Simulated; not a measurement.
# BN: response to strain

BN is deformed so: equal xx and yy strain of -1 %. What stress and forces result, by LAPW, PAW and all-electron datasets made for the crystal?

Computed with an electronic-structure code (DFT PBE, scalar-relativistic, unless a step's input says otherwise).

### Step 1. The system as given

The structure is hexagonal, space group P6_3/mmc (No. 194). Conventional cell: a = 2.504 Å, b = 2.504 Å, c = 6.661 Å, α = 90.00°, β = 90.00°, γ = 120.00°. Around B (site symmetry -6m2) lie 3 N at 1.45 Å. N (site symmetry -6m2) is surrounded by 3 B at 1.45 Å.

Coordinates:

```cif
data_structure
_symmetry_space_group_name_H-M 'P 1'
_symmetry_Int_Tables_number 1
_cell_length_a 2.5040
_cell_length_b 2.5040
_cell_length_c 6.6612
_cell_angle_alpha 90.000
_cell_angle_beta 90.000
_cell_angle_gamma 120.000
_cell_volume 36.17
loop_
_atom_site_label
_atom_site_type_symbol
_atom_site_fract_x
_atom_site_fract_y
_atom_site_fract_z
_atom_site_occupancy
B1 B 0.33333 0.66667 0.25000 1
B2 B 0.66667 0.33333 0.75000 1
N1 N 0.33333 0.66667 0.75000 1
N2 N 0.66667 0.33333 0.25000 1
```

Atoms are numbered in the order of the input: B1, B2, N3, N4.

### Step 2. After the deformation

Space group P6_3/mmc before, P6_3/mmc after.

### Step 3. All-electron LAPW

input.yaml reads:

```yaml
crystal:
  lattice:
    - [2.4789517873, 0.0, 0.0]
    - [-1.2394758937, 2.1468352225, 0.0]
    - [0.0, 0.0, 6.6612]
  atoms:
    - { symbol: B, position: [0.3333333333, 0.6666666667, 0.25] }
    - { symbol: B, position: [0.6666666667, 0.3333333333, 0.75] }
    - { symbol: "N", position: [0.3333333333, 0.6666666667, 0.75] }
    - { symbol: "N", position: [0.6666666667, 0.3333333333, 0.25] }
kpoints:
  mp_grid: { grid: [11, 11, 4] }
  band_path:
    path:
      - [0.0, 0.0, 0.0]
      - [0.5, 0.0, 0.0]
      - [0.3333333333, 0.3333333333, 0.0]
      - [0.0, 0.0, 0.0]
      - [0.0, 0.0, 0.5]
      - [0.5, 0.0, 0.5]
      - [0.3333333333, 0.3333333333, 0.5]
      - [0.0, 0.0, 0.5]
      - [0.5, 0.0, 0.5]
    npoints: 5
scf:
  occupations: { method: fermi_dirac, width: 0.02 }
hamiltonian:
  xc: pbe
  pseudopotentials: { kind: all_electron, lapw: { basis_error: 0.001 } }
output:
  forces: true
  stress: true
  eigenvalues: true
```

Started as:

```sh
> dft run input.yaml --threads 1 --pin off --max-ram 4096MiB --backend cpu --events-out ev --progress --plain --runs-dir out
```

### Step 4. PAW on the default files

input.yaml reads:

```yaml
crystal:
  lattice:
    - [2.4789517873, 0.0, 0.0]
    - [-1.2394758937, 2.1468352225, 0.0]
    - [0.0, 0.0, 6.6612]
  atoms:
    - { symbol: B, position: [0.3333333333, 0.6666666667, 0.25] }
    - { symbol: B, position: [0.6666666667, 0.3333333333, 0.75] }
    - { symbol: "N", position: [0.3333333333, 0.6666666667, 0.75] }
    - { symbol: "N", position: [0.6666666667, 0.3333333333, 0.25] }
kpoints:
  mp_grid: { grid: [11, 11, 4] }
scf:
  occupations: { method: fermi_dirac, width: 0.02 }
hamiltonian:
  xc: pbe
  pseudopotentials: { kind: paw }
output:
  forces: true
  stress: true
  eigenvalues: true
  efg: { contact_densities: true }
  write_density: true
  write_potential: true
  elf: true
  volumetric_format: npy
```

### Step 5. Datasets made for this crystal

Changes to input.yaml since step 4:

```diff
@@ -16,3 +16,3 @@
   xc: pbe
-  pseudopotentials: { kind: paw }
+  pseudopotentials: { kind: all_electron, datasets: crystal }
 output:
@@ -22,5 +22 @@
   efg: { contact_densities: true }
-  write_density: true
-  write_potential: true
-  elf: true
-  volumetric_format: npy
```

(Steps that only read results are left out.)

What does the calculation give? Wanted: pressure; largest shear or deviatoric stress.

**Answer**, as computed:

```
                                 quantity                                              value
                                 pressure  LAPW 10.94, PAW 10.97, crystal datasets 10.94 GPa
largest shear or deviatoric stress (LAPW)                                           8.01 GPa
```

In words: The largest part of the stress beyond the pressure is 8.01 GPa in size, in the zz component; the atoms are carried along and not relaxed. No run of the undeformed cell stands beside it, so the pressure holds what the given cell had before the change. PAW: stress within 0.07 GPa of LAPW. Crystal datasets: stress within 0.01 GPa of LAPW.

**Sources of the measured values.**

Q: Is the gap direct or indirect, and at what energy does it appear?

A: In bulk crystals it is indirect. Photoluminescence at 8 K from crystals grown at high pressure and temperature shows phonon-assisted lines at 5.76, 5.79, 5.86 and 5.89 eV, which the authors take as proof of an indirect gap [3]. Reflectance of a bulk crystal at 10 K has a maximum at 6.1 eV, assigned to direct excitons [6]. A film laid down on sapphire by pulsed laser deposition absorbs most strongly near 214 nm at room temperature, and a Tauc plot was read as a direct gap of about 5.95 eV [8]. That reading is doubtful as a band gap, since the Tauc construction assumes band-to-band absorption without excitonic effects and the edge here is strongly excitonic. An exciton lies below the quasiparticle gap of its own kind, direct or indirect, by its binding energy, some tenths of an eV, and the phonon-assisted lines lie lower still by the energy of the emitted phonon.

Q: How wide are the valence bands?

A: Angle-resolved photoemission at 25 K, on a bulk-like flake exfoliated onto Nb-doped TiO₂, gives 6.8 eV for the π band and 19.4 eV for the π and σ bands together [5].

Q: What are the zone-centre phonon frequencies?

A: The high-frequency in-plane E₂g Raman mode lies at 1366.6 ± 0.2 cm⁻¹ as a mean over six bulk crystals [1], and at 1365.46 ± 0.04 cm⁻¹ in a floating-zone crystal of natural isotopic composition at 295 K [2]. The difference of 1.1 cm⁻¹ exceeds both stated errors and may come from spectrometer calibration. The interlayer shear mode of the same floating-zone crystal is at 51.78 ± 0.09 cm⁻¹ [2]. The infrared-active in-plane E₁u TO mode, fitted to room-temperature reflectance of three epitaxial films on sapphire between 8 and 60 nm thick, falls between 1367.15 and 1368.66 cm⁻¹ [7]; strain may contribute to this spread.

Q: How strongly do the layers bind?

A: Force microscopy on small mesas in ambient air at room temperature gives a cohesion energy of 0.326 ± 0.026 J/m² when the layers are pulled apart and 0.372 ± 0.015 J/m² when they are sheared [4]. The authors suggest that a little friction raises the shear result [4]. The first value is therefore the better one to set beside a calculated interlayer binding energy.

Q: What does pressure do?

A: Earlier work quoted in [3] found that the absorption edge moves down by 36 ± 1 meV/GPa up to 2.3 GPa. Other earlier measurements, also quoted there, show the high- and low-frequency E₂g modes rising by about 4 and 5 cm⁻¹/GPa between 0 and 11 GPa, and place the change to wurtzite BN near 13 GPa [3]. That pressure probably marks a kinetic onset on compression, so it is not a test of the enthalpy crossing between the two phases.

Sources

[1] "Raman Signature and Phonon Dispersion of Atomically Thin Boron Nitride" (2020, arXiv:2008.01656)
[2] "Growth of hexagonal BN crystals by traveling-solvent floating zone" (2024, arXiv:2412.17195)
[3] "Spontaneous emission of color centers at 4eV in hexagonal boron nitride under hydrostatic pressure" (2019, arXiv:1905.07985)
[4] "Direct measurements of interfacial adhesion in 2D materials and van der Waals heterostructures in ambient air" (2020, doi:10.1038/s41467-020-19411-7)
[5] "Electronic Structure of Exfoliated and Epitaxial Hexagonal Boron Nitride" (2018, arXiv:1807.11252)
[6] "Direct band-gap crossover in epitaxial monolayer boron nitride" (2019, doi:10.1038/s41467-019-10610-5)
[7] "Temperature induced giant shift of phonon energy in epitaxial boron nitride layers" (2022, arXiv:2204.12905)
[8] "Unidirectional domain growth of hexagonal boron nitride thin films" (2022, arXiv:2208.09469)

Run times: 3 timed runs behind this (inputs of 4 atoms) took 1.2 to 10 s of wall time each, on one thread of Intel Xeon 6975P-C (Granite Rapids). The hosts were shared, and the program was a development build.
